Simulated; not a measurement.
# O-17 nuclear quadrupole resonance in SnC2O4

Cell: a Materials Project structure (computed, not necessarily an observed phase).

```cif
data_SnC2O4
_symmetry_space_group_name_H-M 'C2/c'
_symmetry_Int_Tables_number 15
_cell_length_a 10.5613
_cell_length_b 5.7992
_cell_length_c 8.5011
_cell_angle_alpha 90.000
_cell_angle_beta 125.194
_cell_angle_gamma 90.000
loop_
_atom_site_label
_atom_site_type_symbol
_atom_site_symmetry_multiplicity
_atom_site_Wyckoff_symbol
_atom_site_fract_x
_atom_site_fract_y
_atom_site_fract_z
Sn Sn 4 e 0.5000 0.3983 0.2500
C C 8 f 0.3013 0.2049 0.4684
O7 O 8 f 0.5699 0.6920 0.4627
O11 O 8 f 0.2520 0.0368 0.3541
```

One atom of each set is listed; the run and its k-mesh use a cell of 14 atoms with edges of 6.02, 6.02, 8.50 Å.

All values are calculated (DFT, PBE, plane waves and PAW, scalar-relativistic, 420 eV cutoff, Γ-centred 6×6×5 k-points, Fermi–Dirac smearing 0.05 eV), not measured.

O-17: I = 5/2, Q = -25.58 mb (year-2017 value). Static lattice, zero field.

Sites with a gradient: O7 (4 atoms; 1 C at 1.28 Å, 1 Sn at 2.27 Å, angle 119°; also 1 Sn at 2.98 Å); O11 (4 atoms; 1 C at 1.26 Å; also 1 Sn at 2.41 Å).

**Question.** The simulated spectrum has lines at 1.30, 1.53, 1.57, 2.00, 3.09 MHz. Sort them into the sets that belong together, and say which site each set most likely comes from.

**Answer.** For I = 5/2 and η = 0 the lines are 3|C_Q|/20 and twice that; η pulls their ratio below 2. At large η the states mix, and weaker lines appear at sums of the main ones; lines under 5 % of the strongest are left out. O7: 1.53, 1.57, 3.09 MHz (|C_Q| = 5.89 MHz, η = 0.97). O11: 1.30, 2.00 MHz (|C_Q| = 6.97 MHz, η = 0.50).

The sites follow from the calculation. Like point charges on the first shell alone (each adding as 1/d³) would give the same order.

The largest force is 0.3 eV/Å, so the atoms aren't at the calculated equilibrium and relaxing them would move these values. Without spin–orbit coupling (the program notes it for Sn) the gradients can shift by some per cent, and by up to a factor of two, as the program warns.

The run behind this (14 atoms in its input) needed 50 s (wall time) on one thread of Arm Neoverse V2. Launch command: `dft run input.yaml --threads 1 --pin off --max-ram 2560MiB --backend cpu --events-out ev --progress --plain --runs-dir out`. The host was shared, and the program was a development build.
